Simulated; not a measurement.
Cu2HgGeS4: reading a single point

```xyz
8
Lattice="-2.7648 2.7648 5.3117 2.7648 -2.7648 5.3117 2.7648 2.7648 -5.3117" Properties=species:S:1:pos:R:3 pbc="T T T"
S     1.4814    1.4814    1.4034
S    -1.2834    1.2834    3.9084
S     1.2834    1.2834    6.7151
S     1.2834   -1.2834    3.9084
Ge    0.0000    0.0000    5.3117
Hg    0.0000    0.0000    0.0000
Cu    0.0000    2.7648    2.6559
Cu    2.7648    0.0000    2.6559
```

Single point with r2SCAN, with U_eff = 3.97 eV on Cu d (all-electron-ortho-atomic projectors), collinear spin. Cutoff 500 eV, PAW datasets, 5×5×5 Γ-centred k mesh, fermi-dirac filling (width 0.15 eV).

The state carries no moments; the state need not be the lowest.

Question: How is the charge shared?

Answer: Bader charges in e: Cu +0.50, Hg +0.61, Ge +1.33, S -0.73. In the mean Ge gives up most and S takes most.

Question: What does the stress say?

Answer: The pressure is -1.0 GPa (compression positive), so with the atoms held at these fractions the cell would first shrink.

Question: Describe some of the short contacts.

Answer: S–Ge at 2.29 Å: least valence density 0.63 e/Å³ and ELF 0.64 there. S–Cu at 2.33 Å: least valence density 0.47 e/Å³ and ELF 0.20 there. S–Hg at 2.52 Å: least valence density 0.48 e/Å³ and ELF 0.30 there. These are pseudo-fields; inside the PAW spheres they differ from the all-electron ones.

Question: Metal or insulator? Give the gap.

Answer: The gap is 0.66 eV, direct at the points sampled.

Origin: a database entry at a rescaled volume. Caveats: the input typed no starting moments; no spin-orbit coupling, which can shift this gap by tenths of an eV.

The run behind this (8 atoms in its input) needed 3.6 min on one thread (processor not recorded). The program was a development build.
